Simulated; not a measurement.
The system is ThTe.

```xyz
2
Lattice="3.8380 0.0000 0.0000 0.0000 3.8380 0.0000 0.0000 0.0000 3.8380" Properties=species:S:1:pos:R:3 pbc="T T T"
Th    1.9190    1.9190    1.9190
Te    0.0000    0.0000    0.0000
```

- Program: an electronic-structure code
- Task: relaxation of cell and atoms
- Functional: RPBE
- Potentials or basis: built-in PAW
- Cutoff: 420 eV (not typed: the program's choice for these potentials)
- k mesh: 7 × 7 × 7
- Occupations: fermi-dirac, width 0.05 eV
- Spin: no spin polarisation

At the start: volume 28.27 Å³/atom.

Task: How do energy, volume and symmetry change on relaxing?

Result: It ends after 5 steps and the volume is 29.19 Å³/atom (+3.3 %); space group Pm-3m (No. 221, to 0.05 Å).

Step by step:
| step | energy change (eV) | largest force (eV/Å) | volume (Å³) |
| --- | --- | --- | --- |
| 1 | 0.0000 | 0.0000 | 56.53 |
| 2 | -0.0007 | 0.0000 | 60.27 |
| 3 | -0.0150 | 0.0000 | 58.49 |
| 4 | -0.0151 | 0.0000 | 58.38 |
| 5 | -0.0153 | 0.0000 | 58.38 |

Final structure:
```cif
data_structure
_symmetry_space_group_name_H-M 'P 1'
_symmetry_Int_Tables_number 1
_cell_length_a 3.8794
_cell_length_b 3.8794
_cell_length_c 3.8794
_cell_angle_alpha 90.000
_cell_angle_beta 90.000
_cell_angle_gamma 90.000
_cell_volume 58.38
loop_
_atom_site_label
_atom_site_type_symbol
_atom_site_fract_x
_atom_site_fract_y
_atom_site_fract_z
_atom_site_occupancy
Th1 Th 0.50000 0.50000 0.50000 1
Te1 Te 0.00000 0.00000 0.00000 1
```

Caveat: the plane-wave basis is chosen anew once the cell has moved, so the energies of steps on either side of that aren't comparable; the PAW data sets come from PBE, with cores solved anew for the run's functional, which leaves a small shift of forces and pressure.

Cost: the RPBE cell relaxation behind this (2 atoms in its input) needed 4.8 s (wall time) on 2 threads of Arm Neoverse V2, with a peak memory of 0.34 GiB. Launch command: `dft run input.yaml --threads 2 --pin off --max-ram 5632MiB --backend cpu --events-out ev --progress --plain --runs-dir out`. The host was shared, and the program was a development build.
